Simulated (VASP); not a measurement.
A run of VASP 6.6.1 is set up as follows.

INCAR

```
PREC = Accurate ; ENCUT = 600
EDIFF = 1E-7 ; ISMEAR = 1
SIGMA = 0.1 ; LREAL = F
LASPH = T ; NELM = 80
ALGO = Normal ; ISIF = 3
LWAVE = F ; LCHARG = F
GGA = CA ; IBRION = 2
NSW = 90 ; EDIFFG = -0.005
KPAR = 2
```

Contents of KPOINTS:

```
regular mesh
0
Gamma
  12 10 10
```

POSCAR

```
LuNiC2                                  
1.0
    3.3798556713      0.0000000000      0.0000000000
    0.0000000000      2.2149676095      2.9179572859
    0.0000000000     -2.2149676095      2.9179572859
  Lu              Ni              C             
     1     1     2
Direct
     0.0000000000000000    0.9985125022941832    0.9985125022941832
     0.5000000000000000    0.3884167200145424    0.3884167200145424
     0.5000000000000000    0.8537724231828581    0.5442993645084183
     0.5000000000000000    0.5442993645084183    0.8537724231828581
```

Potentials or basis: VASP PAW PBE potentials, release 64 (Lu, Ni, C).

Launch:

```bash
$ cat potpaw_PBE.64/Lu/POTCAR potpaw_PBE.64/Ni/POTCAR potpaw_PBE.64/C/POTCAR > POTCAR
$ mpirun -np 2 vasp_std > vasp.out
```

(1) Estimate the relaxed cell.

(2) Predict the space group after relaxing (to 0.05 Å).

(3) Estimate the band gap on the k mesh.

(4) Estimate the relaxed volume.

Results:

(1) a = 3.380 Å, b = 3.664 Å, c = 3.664 Å, α = 74.40°, β = 90.00°, γ = 90.00°.

(2) Amm2 (No. 38).

(3) none (metal or under the smearing width).

(4) 10.92 Å³/atom.

Caveat: the PAW data sets were made with another functional, which shifts forces and pressure a little.

Cost: the LDA cell relaxation behind this (4 atoms in its input) took 8 min (wall time) on 2 MPI ranks of AMD EPYC 7R43 (Zen 3). The host was shared with other jobs.
